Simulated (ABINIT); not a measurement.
Wanted: the native input for an ABINIT 10.8.3 (patched build) run.

- Task: equation of state
- Functional: RPBE
- Potentials or basis: JTH PAW PBE v2.0
- Cutoff: 762 eV
- k mesh: 10 × 10 × 10
- Occupations: fermi-dirac, width 0.05 eV
- Spin: collinear spin, ferromagnetic start
- Starting moments: [3.0] μB
- Fine-grid cutoff: 1360.57 eV

Cr:

```xyz
1
Lattice="-1.4844 1.4844 1.4844 1.4844 -1.4844 1.4844 1.4844 1.4844 -1.4844" Properties=species:S:1:pos:R:3 pbc="T T T"
Cr    0.0000    0.0000    0.0000
```

These files were run (other wordings do the same):

run.abi

```
# Datasets: one volume each
ndtset 7
getwfk -1
scalecart1 3*0.9795861087
scalecart2 3*0.9864848297
scalecart3 3*0.9932883884
scalecart4 3*1.0000000000
scalecart5 3*1.0066227096
scalecart6 3*1.0131594038
scalecart7 3*1.0196128224

# Pseudopotentials
pp_dirpath "./"
pseudos "Cr.GGA_PBE-JTH.xml"

# Structure
acell 3*1.0 Angstrom
rprim
    -1.4844496776     1.4844496776     1.4844496776
     1.4844496776    -1.4844496776     1.4844496776
     1.4844496776     1.4844496776    -1.4844496776
ntypat 1
znucl 24
natom 1
typat 1
xred
     0.0000000000     0.0000000000     0.0000000000

# Plane-wave basis
ecut 28.0
pawecutdg 50.0
pawxcdev 0

# k points
kptopt 1
ngkpt 10 10 10
nshiftk 1
shiftk 0.0 0.0 0.0

# Exchange and correlation
ixc 15

# Bands and occupations
nband 12
occopt 3
tsmear 0.05 eV

# Spin
nsppol 2
spinat
     0.0000000000     0.0000000000     3.0000000000

# SCF cycle
nstep 100
tolvrs 1.0e-9

# Output
iomode 3
prtwf 1
prtden 0
prteig 0
prtebands 0
enunit 2
```

Potentials or basis: JTH PAW PBE v2.0.

Command:

```bash
$ abinit run.abi > log 2>&1
```

Results of the run:

```json
{"Equilibrium volume": "11.77 Å³/atom (rough: see the caveat)", "Bulk modulus": "236 GPa (rough)"}
```

Caveat: pressures at fixed basis lie under the slope of the energies; the minimum lies near or beyond the end of the volumes run; the PAW data sets were made with another functional, which shifts forces and pressure a little.

Wall time 3.8 min on 1 thread of Arm Neoverse V2, on a shared host, peak memory 0.15 GiB.
